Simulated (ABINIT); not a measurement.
Runs of ABINIT 10.8.3 (patched build) on Li2O. Symmetry: Fm-3m, No. 225, cubic system. Conventional cell: a = 4.654 Å, b = 4.654 Å, c = 4.654 Å, α = 90.00°, β = 90.00°, γ = 90.00°. Around O (site symmetry m-3m) lie 8 Li at 2.02 Å. Li (site symmetry -43m) has 4 O at 2.02 Å as nearest neighbours. The cell comes from a database or a generator and needn't be the stable form of this composition.

| potentials or basis | cutoff (eV) | fine-grid cutoff | gap on the mesh (eV) | pressure (GPa) |
| --- | --- | --- | --- | --- |
| PseudoDojo NC SR PBE v0.4.1 standard | 1143 | - | 4.96 | -1.6 |
| PseudoDojo NC SR PBE v0.5 stringent | 1306 | - | 4.96 | -1.7 |
| SG15 NC PBE v1.2 | 1143 | - | 4.96 | -1.3 |
| JTH PAW PBE v2.0 | 626 | 1224.51 eV | (a) | -1.7 |
| PseudoDojo NC SR PBE v0.4 stringent | 1306 | - | 4.96 | -1.7 |

Alike in all rows: task single point; level PBE; no spin polarisation; cell as given; k mesh 10 × 10 × 10; smearing fermi-dirac 0.05 eV.

Question: Estimate the missing entries.

Answer: (a) 4.93.

A k mesh can miss the band edges.

Cost: 5 timed runs behind this (PBE single point; inputs of 3 atoms) took 14 to 31 s of wall time each (median 28 s), on one thread of Arm Neoverse V2. Launch command: `abinit run.abi > log 2>&1`. The hosts were shared with other jobs, which can slow a run.
